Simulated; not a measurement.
# HfH2: equal strain of all cell vectors, part 2 of 2

How does HfH2 answer equal strain of all cell vectors between -3 and +3 %? At each strain the shape is held and the atoms relax, within the symmetry that is left.

DFT PBE, scalar-relativistic, plane waves, PAW.

## Step 5: The cell strained by +2.0 %

Input file input.yaml:

```yaml
crystal:
  lattice:
    - [3.5610360202, 0.0, 0.0]
    - [0.0, 3.5610360202, 0.0]
    - [0.0, 0.0, 4.3946034174]
  atoms:
    - { symbol: Hf, position: [0.0, 0.0, 0.0] }
    - { symbol: Hf, position: [0.5, 0.5, 0.5] }
    - { symbol: H, position: [0.0, 0.5, 0.25] }
    - { symbol: H, position: [0.5, 0.0, 0.25] }
    - { symbol: H, position: [0.5, 0.0, 0.75] }
    - { symbol: H, position: [0.0, 0.5, 0.75] }
basis:
  ecutwfc: 420
kpoints:
  mp_grid: { grid: [10, 10, 8] }
hamiltonian:
  xc: pbe
scf:
  occupations: { method: gaussian, width: 0.1 }
output:
  forces: true
  stress: true
  eigenvalues: true
```

What it wrote:

```text
Warning: RAYON_NUM_THREADS=1 ignored (pool sized by the plan → 1); use --threads N
Engine: dft, x86_64-unknown-linux-gnu
Pseudopotentials: kind: paw
Pseudopotential: Hf, paw, valence charge 26, recommended cutoff 420 eV (normal), Hf.paw
Pseudopotential: H, paw, valence charge 1, recommended cutoff 420 eV (normal), H.paw
Functional definition: PBE
  parameter kappa = 0.804
  parameter beta = 0.06672455060314922
  exchange = pbe_x(kappa = kappa, mu = beta*pi^2/3)
  correlation = pbe_c(beta = beta)
Crystal: 6 atoms, lattice volume = 55.728 Å³
Basis set: ecut = 420 eV, 1075 PW (Γ), exchange–correlation on 48×48×60 points (8 copies of the dense FFT grid, shifted against one another)
Bands: 34, of which v1, the nominal top of the filled ones, is band 28 counted from 1 (27 counted from 0)
Symmetry: 32 space group operations
Space group: I4/mmm (ITA 139), of the structure as read, at distance tolerance 3.8e-5 Å
k-points: 105 of 800
Non-local potential: Hf, projectors of the file, l = 0: 3, l = 1: 2, l = 2: 2, l = 3: 3
Non-local potential: H, projectors of the file, l = 0: 2, l = 1: 1
PAW form: soft (Blöchl's): semilocal exchange-correlation on the pseudo side does not see the compensation charge
PAW one-centre angular grid: Hf, 590 points (default); XC on 64 Gauss nodes
PAW one-centre angular grid: H, 110 points (default); XC on 64 Gauss nodes
Initial density: superposition of atomic densities (neutral atoms: chi_scale 0, normalization atom), corrected by the library's trained network
Initial wavefunctions: pseudopotential atomic-orbital guess
Functional: x = pbe(κ = 0.804, μ = 0.2195149727645171), c = pbe(β = 0.06672455060314922)
SCF iter   1: F=—  HF=-31508.970066 eV  |F-HF|=—  |Δ(HF+E_count)|=         —  Δρ=1.86e-3  dr2=8.46e-4  ethr=1.77e-3  ⟨swp⟩=3.8  Hψ=11151  notcnv=0
preconditioner: auto → Kerker (q_TF=auto, 2.731 Å⁻¹)  [metal: Δε(μ)=0.036 eV  Ē_g=17.675 eV  σ=0.100 eV  W_gap=0.20  n_scr=18 (ndim 8)  ℏωp=35.9 eV  f_vac=0.000  D(μ)=0.92/eV (n_scr^D=2)]
SCF iter   2: F=—  HF=-31508.971325 eV  |F-HF|=—  |Δ(HF+E_count)|=   1.26e-3  Δρ=1.10e-3  dr2=3.18e-4  ethr=1.51e-6  ⟨swp⟩=2.1  Hψ=7163  notcnv=0
SCF iter   3: F=—  HF=-31508.971792 eV  |F-HF|=—  |Δ(HF+E_count)|=   4.67e-4  Δρ=3.00e-4  dr2=3.56e-5  ethr=5.67e-7  ⟨swp⟩=2.0  Hψ=5496  notcnv=0
SCF iter   4: F=—  HF=-31508.971753 eV  |F-HF|=—  |Δ(HF+E_count)|=   3.83e-5  Δρ=1.21e-4  dr2=5.66e-6  ethr=6.36e-8  ⟨swp⟩=2.0  Hψ=6361  notcnv=0
SCF iter   5: F=—  HF=-31508.971802 eV  |F-HF|=—  |Δ(HF+E_count)|=   4.83e-5  Δρ=5.22e-5  dr2=1.05e-6  ethr=1.01e-8  ⟨swp⟩=1.6  Hψ=3518  notcnv=0
SCF iter   6: F=-31508.971803 eV  HF=-31508.971803 eV  |F-HF|=8.38e-9  |Δ(HF+E_count)|=   9.73e-7  Δρ=7.97e-6  dr2=2.76e-8  ethr=1.79e-10  ⟨swp⟩=6.6  Hψ=15586  notcnv=0
SCF 1 converged in 6 iterations: F = -31508.971803 eV  dr2 = 2.76e-8
SCF converged after 6 iterations
Free energy (F): -31508.971803 eV
Harris-Foulkes:  -31508.971803 eV  (|F-HF|=8.38e-9)
Internal energy: -31508.967170 eV  (E = F + TS)
E sigma→0 (E₀):  -31508.969487 eV
Entropy (-TS):   -0.004632 eV (-0.772 meV/atom)
Fermi energy:    17.259395 eV
--- Per-component energies (eV) ---
  E_band       = -72.555410
  E_kinetic    = 899.134070
  E_local      = -10986.519773  (includes V_loc(G=0)·N_el)
  E_nonlocal   = -2484.404142
  E_hartree    = 5113.369854
  E_xc         = -635.572751
  E_vxc        = -578.855421  (∫ρ·V_xc dr)
  E_paw        = -13853.933390  (= ΣΔE_a)
  E_vpaw       = 2851.348095  (= ΣTr[D̂ρ^β])
  E_aug_tail   = -0.004854  (compensation charges beyond the density's cutoff)
  E_ewald      = -9561.036184
  E_smearing   = -0.004632  (= −TS)
  E_closure    = -0.000000  (closes the sum)
  Σ components = -31508.971803   (vs F -31508.971803, Δ=0.00e0)
--- Forces (eV/Å), atoms counted from 1 ---
  atom   1  Hf     0.00000000    -0.00000000     0.00000000
  atom   2  Hf    -0.00000000     0.00000000     0.00000000
  atom   3  H     -0.00000000    -0.00000000     0.00000000
  atom   4  H     -0.00000000    -0.00000000     0.00000000
  atom   5  H     -0.00000000    -0.00000000    -0.00000000
  atom   6  H     -0.00000000    -0.00000000    -0.00000000
  max |Σ_I F_I| component: 2.71e-19 eV/Å
--- Stress (GPa, compression-positive) ---
       -7.884609      -0.000000       0.000000
       -0.000000      -7.884609       0.000000
        0.000000       0.000000      -7.516192
  P = ⅓ Tr σ = -7.7618 GPa (-77.618 kbar)
--- Band table (eV; the first three rows and the last of 105) ---
  k-point 0: bands = ["-45.4021", "-45.3602", "-14.2859", "-14.1198", "-14.1198", "-13.8986", "-13.8986", "-13.8525", "4.5464", "4.6199", "4.6286", "4.6286", "4.6305", "4.6357", "4.6357", "4.6396", "4.6453", "4.6584", "4.6584", "4.6687", "4.6687", "4.6870", "6.2620", "9.7536", "12.9061", "13.7127", "15.9631", "16.8139", "16.8139", "17.6820", "18.8788", "20.2273", "21.4900", "21.5936"]
  k-point 1: bands = ["-45.4005", "-45.3618", "-14.2720", "-14.1114", "-14.1114", "-13.9070", "-13.9070", "-13.8718", "4.5491", "4.6200", "4.6297", "4.6297", "4.6325", "4.6370", "4.6370", "4.6377", "4.6401", "4.6573", "4.6573", "4.6675", "4.6675", "4.6847", "6.4189", "9.8696", "12.0778", "14.4746", "15.0373", "16.8734", "16.8734", "18.7601", "18.9565", "20.1726", "20.5999", "20.5999"]
  k-point 2: bands = ["-45.3960", "-45.3663", "-14.2312", "-14.0876", "-14.0876", "-13.9311", "-13.9311", "-13.9254", "4.5572", "4.6203", "4.6262", "4.6328", "4.6328", "4.6333", "4.6384", "4.6408", "4.6408", "4.6540", "4.6540", "4.6642", "4.6642", "4.6783", "6.8784", "10.2158", "10.8890", "13.7358", "15.5413", "17.0598", "17.0598", "19.1841", "19.5017", "19.5017", "19.8797", "20.5017"]
  k-point 104: bands = ["-45.3720", "-45.3720", "-14.1661", "-14.1661", "-14.1661", "-14.1661", "-14.0376", "-14.0376", "4.6286", "4.6286", "4.6286", "4.6286", "4.6340", "4.6340", "4.6463", "4.6463", "4.6493", "4.6493", "4.6514", "4.6514", "4.6514", "4.6514", "11.0778", "11.0778", "11.0778", "11.0778", "14.9482", "14.9482", "18.3739", "18.3739", "20.8724", "20.8724", "21.4437", "21.4437"]
```

Wall time 8.1 s (1 thread of an x86-64 CPU, shared host); peak memory 0.48 GiB.

## Step 6: At -3.0 %

Changes to input.yaml since step 5:

```diff
@@ -2,5 +2,5 @@
   lattice:
-    - [3.5610360202, 0.0, 0.0]
-    - [0.0, 3.5610360202, 0.0]
-    - [0.0, 0.0, 4.3946034174]
+    - [3.386475431, 0.0, 0.0]
+    - [0.0, 3.386475431, 0.0]
+    - [0.0, 0.0, 4.1791816813]
   atoms:
```

What it wrote:

```text
Warning: RAYON_NUM_THREADS=1 ignored (pool sized by the plan → 1); use --threads N
[... 9 set-up lines as earlier in the session ...]
Crystal: 6 atoms, lattice volume = 47.928 Å³
Basis set: ecut = 420 eV, 945 PW (Γ), exchange–correlation on 48×48×60 points (8 copies of the dense FFT grid, shifted against one another)
Bands: 34, of which v1, the nominal top of the filled ones, is band 28 counted from 1 (27 counted from 0)
[... 1 set-up line as earlier in the session ...]
Space group: I4/mmm (ITA 139), of the structure as read, at distance tolerance 3.6e-5 Å
k-points: 105 of 800
[... 8 set-up lines as earlier in the session ...]
SCF iter   1: F=—  HF=-31508.840542 eV  |F-HF|=—  |Δ(HF+E_count)|=         —  Δρ=1.52e-3  dr2=5.88e-4  ethr=1.77e-3  ⟨swp⟩=4.1  Hψ=11319  notcnv=0
preconditioner: auto → Kerker (q_TF=auto, 2.800 Å⁻¹)  [metal: Δε(μ)=0.055 eV  Ē_g=17.990 eV  σ=0.100 eV  W_gap=0.29  n_scr=18 (ndim 8)  ℏωp=38.7 eV  f_vac=0.000  D(μ)=0.75/eV (n_scr^D=2)]
SCF iter   2: F=—  HF=-31508.841912 eV  |F-HF|=—  |Δ(HF+E_count)|=   1.37e-3  Δρ=9.46e-4  dr2=2.36e-4  ethr=1.05e-6  ⟨swp⟩=2.8  Hψ=7702  notcnv=0
SCF iter   3: F=—  HF=-31508.842278 eV  |F-HF|=—  |Δ(HF+E_count)|=   3.67e-4  Δρ=2.34e-4  dr2=2.05e-5  ethr=4.21e-7  ⟨swp⟩=2.0  Hψ=6180  notcnv=0
SCF iter   4: F=—  HF=-31508.842327 eV  |F-HF|=—  |Δ(HF+E_count)|=   4.84e-5  Δρ=9.76e-5  dr2=3.43e-6  ethr=3.66e-8  ⟨swp⟩=2.1  Hψ=6440  notcnv=0
SCF iter   5: F=—  HF=-31508.842329 eV  |F-HF|=—  |Δ(HF+E_count)|=   2.24e-6  Δρ=4.74e-5  dr2=5.87e-7  ethr=6.12e-9  ⟨swp⟩=2.1  Hψ=5059  notcnv=0
SCF iter   6: F=-31508.842330 eV  HF=-31508.842330 eV  |F-HF|=1.27e-9  |Δ(HF+E_count)|=   1.22e-6  Δρ=8.29e-6  dr2=1.62e-8  ethr=1.79e-10  ⟨swp⟩=6.7  Hψ=18116  notcnv=0
SCF 1 converged in 6 iterations: F = -31508.842330 eV  dr2 = 1.62e-8
SCF converged after 6 iterations
Free energy (F): -31508.842330 eV
Harris-Foulkes:  -31508.842330 eV  (|F-HF|=1.27e-9)
Internal energy: -31508.838564 eV  (E = F + TS)
E sigma→0 (E₀):  -31508.840447 eV
Entropy (-TS):   -0.003766 eV (-0.628 meV/atom)
Fermi energy:    20.250547 eV
--- Per-component energies (eV) ---
  E_band       = 109.168088
  E_kinetic    = 915.547791
  E_local      = -10197.555348  (includes V_loc(G=0)·N_el)
  E_nonlocal   = -2482.121107
  E_hartree    = 4808.645423
  E_xc         = -641.616135
  E_vxc        = -586.846107  (∫ρ·V_xc dr)
  E_paw        = -13857.860720  (= ΣΔE_a)
  E_vpaw       = 2842.858343  (= ΣTr[D̂ρ^β])
  E_aug_tail   = -0.005368  (compensation charges beyond the density's cutoff)
  E_ewald      = -10053.873100
  E_smearing   = -0.003766  (= −TS)
  E_closure    = -0.000000  (closes the sum)
  Σ components = -31508.842330   (vs F -31508.842330, Δ=0.00e0)
--- Forces (eV/Å), atoms counted from 1 ---
  atom   1  Hf     0.00000000     0.00000000     0.00000000
  atom   2  Hf     0.00000000     0.00000000     0.00000000
  atom   3  H      0.00000000    -0.00000000     0.00000000
  atom   4  H     -0.00000000     0.00000000     0.00000000
  atom   5  H      0.00000000    -0.00000000     0.00000000
  atom   6  H     -0.00000000     0.00000000     0.00000000
  max |Σ_I F_I| component: 4.34e-19 eV/Å
--- Stress (GPa, compression-positive) ---
       16.893432      -0.000000       0.000000
        0.000000      16.893432       0.000000
        0.000000       0.000000      14.040911
  P = ⅓ Tr σ = 15.9426 GPa (159.426 kbar)
--- Band table (eV; the first three rows and the last of 105) ---
  k-point 0: bands = ["-41.9991", "-41.9124", "-11.1180", "-10.8108", "-10.8108", "-10.4414", "-10.4414", "-10.3799", "7.9292", "8.0533", "8.0637", "8.0713", "8.0713", "8.0715", "8.0715", "8.0878", "8.1006", "8.1195", "8.1195", "8.1261", "8.1261", "8.1529", "8.4245", "11.8739", "16.0717", "16.1326", "19.0426", "19.7309", "19.7309", "20.7218", "22.1883", "23.7915", "25.3868", "25.5158"]
  k-point 1: bands = ["-41.9958", "-41.9157", "-11.0955", "-10.7970", "-10.7970", "-10.4556", "-10.4556", "-10.4143", "7.9331", "8.0530", "8.0669", "8.0729", "8.0729", "8.0737", "8.0737", "8.0799", "8.0898", "8.1175", "8.1175", "8.1243", "8.1243", "8.1492", "8.6179", "12.0092", "14.9620", "17.1646", "17.9180", "19.8059", "19.8059", "22.0277", "22.2812", "23.7303", "24.3076", "24.3076"]
  k-point 2: bands = ["-41.9863", "-41.9250", "-11.0291", "-10.7574", "-10.7574", "-10.5093", "-10.4961", "-10.4961", "7.9449", "8.0528", "8.0620", "8.0701", "8.0760", "8.0777", "8.0777", "8.0799", "8.0799", "8.1121", "8.1121", "8.1189", "8.1189", "8.1390", "9.1684", "12.4106", "13.7018", "16.4201", "18.2847", "20.0395", "20.0395", "22.5537", "22.9996", "22.9996", "23.3707", "24.0536"]
  k-point 104: bands = ["-41.9355", "-41.9355", "-10.9095", "-10.9095", "-10.9095", "-10.9095", "-10.6938", "-10.6938", "8.0705", "8.0705", "8.0705", "8.0705", "8.0827", "8.0827", "8.0915", "8.0915", "8.0962", "8.0962", "8.0962", "8.0962", "8.0986", "8.0986", "13.7436", "13.7436", "13.7436", "13.7436", "17.6398", "17.6398", "21.8845", "21.8845", "24.6449", "24.6449", "25.5845", "25.5845"]
```

Wall time 7.2 s (1 thread of an x86-64 CPU, shared host); peak memory 0.46 GiB.

## Step 7: The cell strained by +3.0 %

Changes to input.yaml since step 6:

```diff
@@ -2,5 +2,5 @@
   lattice:
-    - [3.386475431, 0.0, 0.0]
-    - [0.0, 3.386475431, 0.0]
-    - [0.0, 0.0, 4.1791816813]
+    - [3.5959481381, 0.0, 0.0]
+    - [0.0, 3.5959481381, 0.0]
+    - [0.0, 0.0, 4.4376877647]
   atoms:
```

What it wrote:

```text
Warning: RAYON_NUM_THREADS=1 ignored (pool sized by the plan → 1); use --threads N
[... 9 set-up lines as earlier in the session ...]
Crystal: 6 atoms, lattice volume = 57.383 Å³
Basis set: ecut = 420 eV, 1103 PW (Γ), exchange–correlation on 50×50×60 points (8 copies of the dense FFT grid, shifted against one another)
Bands: 34, of which v1, the nominal top of the filled ones, is band 28 counted from 1 (27 counted from 0)
[... 1 set-up line as earlier in the session ...]
Space group: I4/mmm (ITA 139), of the structure as read, at distance tolerance 3.9e-5 Å
k-points: 105 of 800
[... 8 set-up lines as earlier in the session ...]
SCF iter   1: F=—  HF=-31508.873024 eV  |F-HF|=—  |Δ(HF+E_count)|=         —  Δρ=2.08e-3  dr2=1.10e-3  ethr=1.77e-3  ⟨swp⟩=3.6  Hψ=11122  notcnv=0
preconditioner: auto → Kerker (q_TF=auto, 2.717 Å⁻¹)  [metal: Δε(μ)=0.028 eV  Ē_g=17.624 eV  σ=0.100 eV  W_gap=0.16  n_scr=18 (ndim 8)  ℏωp=35.3 eV  f_vac=0.000  D(μ)=0.96/eV (n_scr^D=2)]
SCF iter   2: F=—  HF=-31508.874321 eV  |F-HF|=—  |Δ(HF+E_count)|=   1.30e-3  Δρ=1.24e-3  dr2=4.33e-4  ethr=1.97e-6  ⟨swp⟩=2.1  Hψ=6986  notcnv=0
SCF iter   3: F=—  HF=-31508.874821 eV  |F-HF|=—  |Δ(HF+E_count)|=   5.00e-4  Δρ=3.20e-4  dr2=4.37e-5  ethr=7.74e-7  ⟨swp⟩=2.0  Hψ=5508  notcnv=0
SCF iter   4: F=—  HF=-31508.874767 eV  |F-HF|=—  |Δ(HF+E_count)|=   5.37e-5  Δρ=1.42e-4  dr2=8.09e-6  ethr=7.81e-8  ⟨swp⟩=2.0  Hψ=6365  notcnv=0
SCF iter   5: F=—  HF=-31508.874791 eV  |F-HF|=—  |Δ(HF+E_count)|=   2.43e-5  Δρ=5.56e-5  dr2=1.36e-6  ethr=1.44e-8  ⟨swp⟩=1.6  Hψ=3506  notcnv=0
SCF iter   6: F=-31508.874792 eV  HF=-31508.874792 eV  |F-HF|=9.84e-9  |Δ(HF+E_count)|=   7.55e-7  Δρ=9.22e-6  dr2=3.66e-8  ethr=1.79e-10  ⟨swp⟩=6.4  Hψ=15430  notcnv=0
SCF 1 converged in 6 iterations: F = -31508.874792 eV  dr2 = 3.66e-8
SCF converged after 6 iterations
Free energy (F): -31508.874792 eV
Harris-Foulkes:  -31508.874792 eV  (|F-HF|=9.84e-9)
Internal energy: -31508.869974 eV  (E = F + TS)
E sigma→0 (E₀):  -31508.872383 eV
Entropy (-TS):   -0.004818 eV (-0.803 meV/atom)
Fermi energy:    16.719699 eV
--- Per-component energies (eV) ---
  E_band       = -105.495193
  E_kinetic    = 896.360386
  E_local      = -11136.506874  (includes V_loc(G=0)·N_el)
  E_nonlocal   = -2484.782489
  E_hartree    = 5172.067316
  E_xc         = -634.496451
  E_vxc        = -577.429368  (∫ρ·V_xc dr)
  E_paw        = -13853.296244  (= ΣΔE_a)
  E_vpaw       = 2852.727730  (= ΣTr[D̂ρ^β])
  E_aug_tail   = -0.005028  (compensation charges beyond the density's cutoff)
  E_ewald      = -9468.210590
  E_smearing   = -0.004818  (= −TS)
  E_closure    = -0.000000  (closes the sum)
  Σ components = -31508.874792   (vs F -31508.874792, Δ=0.00e0)
--- Forces (eV/Å), atoms counted from 1 ---
  atom   1  Hf     0.00000000    -0.00000000     0.00000000
  atom   2  Hf     0.00000000     0.00000000     0.00000000
  atom   3  H      0.00000000     0.00000000     0.00000000
  atom   4  H     -0.00000000     0.00000000     0.00000000
  atom   5  H      0.00000000     0.00000000     0.00000000
  atom   6  H     -0.00000000     0.00000000     0.00000000
  max |Σ_I F_I| component: 1.63e-19 eV/Å
--- Stress (GPa, compression-positive) ---
      -11.188535       0.000000       0.000000
        0.000000     -11.188535       0.000000
        0.000000       0.000000     -10.413429
  P = ⅓ Tr σ = -10.9302 GPa (-109.302 kbar)
--- Band table (eV; the first three rows and the last of 105) ---
  k-point 0: bands = ["-46.0231", "-45.9869", "-14.8708", "-14.7245", "-14.7245", "-14.5250", "-14.5250", "-14.4815", "3.9286", "3.9951", "4.0024", "4.0024", "4.0058", "4.0105", "4.0105", "4.0126", "4.0173", "4.0296", "4.0296", "4.0404", "4.0404", "4.0574", "5.8867", "9.3728", "12.3462", "13.2863", "15.4127", "16.2871", "16.2871", "17.1328", "18.2810", "19.5836", "20.7891", "20.8886"]
  k-point 1: bands = ["-46.0217", "-45.9883", "-14.8581", "-14.7170", "-14.7170", "-14.5326", "-14.5326", "-14.4987", "3.9312", "3.9951", "4.0034", "4.0034", "4.0076", "4.0110", "4.0117", "4.0117", "4.0128", "4.0286", "4.0286", "4.0394", "4.0394", "4.0554", "6.0381", "9.4860", "11.5625", "14.0053", "14.5201", "16.3439", "16.3439", "18.1705", "18.3560", "19.5303", "19.9360", "19.9360"]
  k-point 2: bands = ["-46.0178", "-45.9921", "-14.8213", "-14.6954", "-14.6954", "-14.5544", "-14.5544", "-14.5465", "3.9386", "3.9955", "4.0006", "4.0064", "4.0064", "4.0073", "4.0130", "4.0152", "4.0152", "4.0256", "4.0256", "4.0363", "4.0363", "4.0495", "6.4825", "9.8232", "10.3964", "13.2547", "15.0523", "16.5226", "16.5226", "18.5756", "18.8755", "18.8755", "19.2492", "19.8597"]
  k-point 104: bands = ["-45.9971", "-45.9971", "-14.7642", "-14.7642", "-14.7642", "-14.7642", "-14.6480", "-14.6480", "4.0025", "4.0025", "4.0025", "4.0025", "4.0070", "4.0070", "4.0187", "4.0187", "4.0232", "4.0232", "4.0249", "4.0249", "4.0249", "4.0249", "10.6103", "10.6103", "10.6103", "10.6103", "14.4679", "14.4679", "17.7403", "17.7403", "20.1943", "20.1943", "20.7081", "20.7081"]
```

Wall time 8.1 s (1 thread of an x86-64 CPU, shared host); peak memory 0.47 GiB.

## Step 8: The series

| strain (%) | ΔE (meV/atom) | a (Å) | b (Å) | c (Å) | σxx | σyy | σzz |
| --- | --- | --- | --- | --- | --- | --- | --- |
| -3.0 | 35.2 | 3.386 | 3.386 | 4.179 | 16.89 | 16.89 | 14.04 |
| -2.0 | 15.1 | 3.421 | 3.421 | 4.222 | 10.62 | 10.62 | 8.61 |
| -1.0 | 3.6 | 3.456 | 3.456 | 4.265 | 5.08 | 5.08 | 3.80 |
| +0.0 | 0.0 | 3.491 | 3.491 | 4.308 | 0.19 | 0.19 | -0.46 |
| +1.0 | 3.5 | 3.526 | 3.526 | 4.352 | -4.11 | -4.11 | -4.21 |
| +2.0 | 13.7 | 3.561 | 3.561 | 4.395 | -7.88 | -7.88 | -7.52 |
| +3.0 | 29.9 | 3.596 | 3.596 | 4.438 | -11.19 | -11.19 | -10.41 |

ΔE is over the unstrained cell. Stress in GPa, positive in compression, on the Cartesian axes of the input. 

## Step 9: Results

This closing draws on all 2 parts.

| quantity | value |
| --- | --- |
| largest energy cost | 35.2 meV/atom at -3.0 % |
| (1/V) d²E/dε² at zero strain, cubic fit | 1324 GPa |

What this shows: The curvature of the energy, 1324 GPa, is nine times the bulk modulus at fixed shape. Compression by 3 % costs 35.2 meV/atom and stretching 29.9. On this cell's mesh the unstrained reference holds a stress of up to 0.46 GPa. Spin-orbit coupling is left out for Hf.
